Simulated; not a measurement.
# Equation of state of LaC₂ from a dense series

```yaml
crystal:
  lattice:
    - [-1.96700, 1.96700, 3.28600]
    - [1.96700, -1.96700, 3.28600]
    - [1.96700, 1.96700, -3.28600]
  atoms:
    - { symbol: La, position: [0.00000, 0.00000, 0.00000] }
    - { symbol: C, position: [0.40300, 0.40300, 0.00000] }
    - { symbol: C, position: [0.59700, 0.59700, 0.00000] }
```

Atoms are numbered in the order listed.

Conventional cell: a = 3.934 Å, b = 3.934 Å, c = 6.572 Å, α = 90.00°, β = 90.00°, γ = 90.00°. Around La (atom 1) lie 10 C at 2.65 to 2.85 Å. C (atom 2) is surrounded by 1 C at 1.27 Å.

The cell comes from COD entry 4124622, which wasn't checked; take it as a given geometry.

Spin–orbit coupling is left out, though it moves levels of the heavy atoms by tenths of an eV or more.

Method: DFT, PBEsol, all-electron LAPW, scalar-relativistic.

Numerical set-up: a Γ-centred 15×15×15 k mesh, Fermi–Dirac smearing of 0.05 eV, basis error target 0.5 meV/atom, no spin polarisation.

The cell is scaled evenly. Fractional coordinates are held (clamped ions).

```csv
V (Å³/atom),P (GPa)
16.274,4.33
16.613,1.48
16.782,0.15
16.952,-1.10
17.121,-2.29
17.291,-3.43
17.630,-5.53
17.969,-7.42
```

Problem. Fit a third-order Birch–Murnaghan curve to the pressures.

Solution. P = (3B0/2)(y^(7/2) − y^(5/2))[1 + (3/4)(B0′ − 4)(y − 1)] with y = (V0/V)^(2/3) fits within 0.01 GPa for V0 = 16.803 Å³/atom, B0 = 126.9 GPa and B0′ = 4.09.

Problem. Predict the pressure at the withheld volume, 15.935 Å³/atom.

Solution. There y = 1.0360, so the fit gives 7.50 GPa; the run gave 7.50 GPa.

Time and hardware: 9 timed runs behind this (inputs of 3 atoms) took 3 to 6.7 min of wall time each (median 3.9 min), on one thread of Arm Neoverse V2 or Intel Xeon 6975P-C (Granite Rapids). Launch command: `dft run input.yaml --threads 1 --pin off --max-ram 4096MiB --backend cpu --events-out ev --progress --plain --runs-dir out`. The hosts were shared, and the program was a development build.
